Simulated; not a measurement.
Sb6O13 (Imm2) from a database structure, relaxed with r2SCAN. It is orthorhombic, Imm2 (No. 44); a = 7.235 Å, b = 7.260 Å, c = 10.421 Å in the conventional setting, 14.40 Å³ an atom. Sb is surrounded by 6 O at 1.92–1.99 Å; Sb is surrounded by 6 O at 1.93–2.02 Å; Sb is surrounded by 1 O at 1.93 Å; O is surrounded by 2 Sb at 1.99 Å; O is surrounded by 2 Sb at 1.94 Å; O is surrounded by 2 Sb at 1.96–2.00 Å; O is surrounded by 2 Sb at 1.92 Å; O is surrounded by 2 Sb at 1.93 Å (further sites aren't listed).

3 runs of the program on this cell differ in the functional (and in the settings that go with it). Levels are in eV from each run's valence top; v1 is the last filled band, c1 the first empty one.

Run A, mean stress -1.5 GPa (compression positive):
```tsv
point	v5	v3	v1	c1	c2	c3
Γ	-1.07	-0.85	-0.42	3.23	4.49	5.75
X	-1.07	-0.64	-0.12	4.00	4.85	5.49
F₂	-1.03	-0.60	-0.40	4.25	5.17	5.38
```

Run B, mean stress 0.0 GPa (compression positive):
```tsv
point	v5	v3	v1	c1	c2	c3
Γ	-0.74	-0.54	-0.21	2.54	3.75	5.00
X	-0.72	-0.34	-0.09	3.28	4.07	4.73
F₂	-0.83	-0.35	-0.04	3.52	4.41	4.59
```

Run C, mean stress -1.6 GPa (compression positive):
```tsv
point	v5	v3	v1	c1	c2	c3
Γ	-1.10	-0.88	-0.43	3.96	5.22	6.49
X	-1.10	-0.66	-0.13	4.72	5.59	6.22
F₂	-1.05	-0.62	-0.41	4.97	5.91	6.12
```

Problem. Match the runs to r2SCAN, HSE06, PBE0.

Solution. A is HSE06, B is r2SCAN, C is PBE0. In order of the gap: r2SCAN 2.54, HSE06 3.23, PBE0 3.96 eV. The stress vanishes for r2SCAN, which relaxed the cell.

Spin-unpolarised throughout; all numbers are computed.

No spin-orbit coupling is included; it can move band edges with weight on the heavy atoms by tenths of an eV.

The program warns that its thresholds are loose for a hybrid's stress.

Wall times with 19 atoms in the input: r2SCAN single point, 24 s; PBE band structure, 26 s; r2SCAN relaxation, 46 s; PBE relaxation, 51 s; PBE0 single point, 4.5 min; HSE06 single point, 4.6 min. They ran on one NVIDIA H100 GPU, with 2 threads of AMD EPYC 7R13 (Zen 3). This isn't a like-for-like benchmark. The hosts were shared, and the program was a development build.
